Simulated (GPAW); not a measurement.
Input of a GPAW 26.7.0 run:

run.py

```python
from ase.calculators.mixing import SumCalculator
from ase.eos import EquationOfState
from ase.io import Trajectory, read
from ase.units import GPa
from dftd3.ase import DFTD3
from gpaw import GPAW, PW

atoms = read('LaBi.xyz')

traj = Trajectory('eos.traj', 'w')
volumes, energies = [], []
for x in [0.94, 0.96, 0.98, 1.0, 1.02, 1.04, 1.06]:
    a = atoms.copy()
    a.set_cell(atoms.cell * x**(1 / 3), scale_atoms=True)
    calc = GPAW(mode=PW(800),
                xc='MGGA_X_R2SCAN+MGGA_C_R2SCAN',
                kpts={'size': (6, 6, 6), 'gamma': True},
                occupations={'name': 'fermi-dirac', 'width': 0.05},
                nbands=27,
                convergence={'density': 1e-05, 'energy': 1e-05},
                maxiter=150,
                txt=f'eos-{x:.2f}.txt')
    a.calc = SumCalculator([calc, DFTD3(method='r2scan', damping='d3bj')])
    energies.append(a.get_potential_energy())
    volumes.append(a.get_volume())
    p = -a.get_stress()[:3].mean() / GPa
    calc.write(f'eos-{x:.2f}.gpw')
    traj.write(a)
    print(f'{x:.2f} {volumes[-1]:10.4f} A^3 {energies[-1]:14.6f} eV {p:9.3f} GPa', flush=True)

v0, e0, B = EquationOfState(volumes, energies, eos='birchmurnaghan').fit()
print(f'V0 = {v0:.4f} A^3, E0 = {e0:.6f} eV, B0 = {B / GPa:.2f} GPa')
```

LaBi.xyz

```xyz
2
Lattice="0.0000000000 3.2825000000 3.2825000000 3.2825000000 0.0000000000 3.2825000000 3.2825000000 3.2825000000 0.0000000000" Properties=species:S:1:pos:R:3 pbc="T T T"
Bi     3.2825000000      3.2825000000      3.2825000000
La     0.0000000000      0.0000000000      0.0000000000
```

Potentials or basis: GPAW PAW data sets (gpaw-data 1.2.1), pw.

Command:

```sh
$ OMP_NUM_THREADS=1 python run.py
```

Problem. What does it give for the bulk modulus?

Solution. 53 GPa (rough).

Problem. Predict the equilibrium volume.

Solution. 36.39 Å³/atom (rough: see the caveat).

Energy against volume, from the lowest point:
| volume (Å³/atom) | energy (meV/atom) |
| --- | --- |
| 33.246 | 52.21 |
| 33.954 | 30.05 |
| 34.661 | 14.36 |
| 35.368 | 4.54 |
| 36.076 | 0.00 |
| 36.783 | 0.22 |
| 37.490 | 4.78 |

Caveat: one-centre terms of the f shell are cut off; the PAW data sets were made with another functional, which shifts forces and pressure a little.

Time and hardware: a run of the r2SCAN+D3(BJ) equation of state behind this (2 atoms in its input) took 17 min on one thread of AMD EPYC 7R43 (Zen 3). The host was shared with other jobs, which can slow a run.
